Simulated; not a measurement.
Al₂O₃: work and stress of cleavage

Level of theory: DFT LDA, scalar-relativistic, plane waves, PAW. The runs took a 420 eV cutoff, a Γ-centred 9×9×2 mesh and Gaussian smearing (0.05 eV). No spin polarisation. Energies are free energies at this smearing, counted from the undisturbed cell; pressure is positive in compression.

Zero of the scan (relaxed at this level; this form isn't the usual structure):

```xyz
15
Lattice="-1.4941 -2.5879 0.0000 1.4941 -2.5879 0.0000 0.0000 0.0000 17.1539" Properties=species:S:1:pos:R:3 pbc="T T T"
Al    0.0000    0.0000    9.5654
Al    0.0000   -1.7252   15.2834
Al    0.0000   -3.4505    3.8474
Al    0.0000    0.0000    0.9822
Al    0.0000   -1.7252    6.7002
Al    0.0000   -3.4505   12.4182
O     0.0000    0.0000   12.3931
O     0.0000   -1.7252    0.9571
O     0.0000   -3.4505    6.6751
O     0.0000    0.0000    2.8903
O     0.0000   -1.7252    8.6083
O     0.0000   -3.4505   14.3262
O     0.0000    0.0000   16.1962
O     0.0000   -1.7252    4.7602
O     0.0000   -3.4505   10.4782
```

The cut lies on the cell's a–b face, a (0 0 -1) plane (indices in the standard cell, whose axes needn't be the Cartesian ones shown) of area 7.73 Å², between layers 1.91 Å apart. Vector c is lengthened by d along the normal with the atoms' Cartesian places fixed: one unrelaxed cut a cell. The traction is positive where the two halves pull on each other.

```
d (Å) energy (J/m²) traction (GPa)
-0.30           1.49          -127.6
-0.15           0.28           -42.8
 0.00           0.00             0.0
 0.25           0.44            29.8
 0.50           1.32            38.0
 0.75           2.28            38.0
 1.00           3.19            34.8
 1.50           4.69            24.6
 2.00           5.64            14.2
 3.00           6.48             4.6
 4.50           6.85             1.3
 6.00           6.98             0.6
```

Question: What are the work of separation and the cleavage stress, and do they fit the universal binding curve?

Answer: The energy levels off near W ≈ 6.98 J/m² (the traction is down to 0.6 GPa), the energy of the two unrelaxed faces, 3.49 J/m² each on average. The largest sampled traction is 38.0 GPa at d = 0.50 Å, and a parabola through it and its two neighbours peaks at σ_max ≈ 39.0 GPa, d ≈ 0.62 Å. The curve E = W[1 − (1 + d/ℓ)exp(−d/ℓ)] peaks in traction at d = ℓ with σ_max = W/(eℓ); with 1 J/m² per Å = 10 GPa this W and σ_max give ℓ = 0.66 Å. A parabola through that curve at the same three d peaks at 0.65 Å, against 0.62 Å here, a fair fit. The cut parts unlike faces (O and Al/O); in an ionic crystal that makes them polar, and the energy then depends on the thickness of the slab. The opened faces are metallic here, and spin polarisation, left out, could lower W. Real crystals break at far lower stress, because cracks concentrate it, and on the plane of lowest W, which needn't be this one.

The cut is rigid; relaxing the faces lowers these energies and usually the stresses.

The gap closes along the scan, which can put kinks into the curve.

Cost: 12 runs of about 5.6 core-minutes in all, on Arm Neoverse V1 (shared hosts).